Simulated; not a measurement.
## AlN: the effect of functional

The system is AlN.

```
CELL_PARAMETERS angstrom
3.24450 0.00000 0.00000
-1.62225 2.80982 0.00000
0.00000 0.00000 4.10208
ATOMIC_POSITIONS crystal
Al 0.66667 0.33333 0.25000
Al 0.33333 0.66667 0.75000
N 0.66667 0.33333 0.75000
N 0.33333 0.66667 0.25000
```

Measurements of this composition are mostly on another form, of space group No. 186.

The cell isn't the ideal one: volume scaled by 0.94.

Alike in all runs:

| Quantity | Value |
| --- | --- |
| Program | unnamed code |
| Task | single point |
| Potentials or basis | all-electron LAPW, scalar-relativistic |
| Cutoff | 354 eV (chosen from the basis error) |
| Basis error allowed | 0.002 eV/atom |
| k mesh | 9 × 9 × 7 |
| Occupations | fermi-dirac, width 0.05 eV |
| Spin | no spin polarisation |

```csv
functional,gap on the mesh (eV),pressure (GPa)
LDA,?,?
PBEsol,3.64,10.6
r2SCAN,4.34,9.5
```

**Question.** What does the run with functional LDA give?

**Answer.** gap on the mesh 3.74 eV; pressure 4.8 GPa.

Caveats: an odd mesh through Γ misses points on the zone boundary, where band edges often lie.

Wall times with 4 atoms in the input: LDA single point, 3.7 s; PBEsol single point, 3.7 s; r2SCAN single point, 4.7 s. They ran on 2 threads of Intel Xeon 6975P-C (Granite Rapids). Each time covers all that its run computed. The hosts were shared, so the times are rough. The program was a development build.
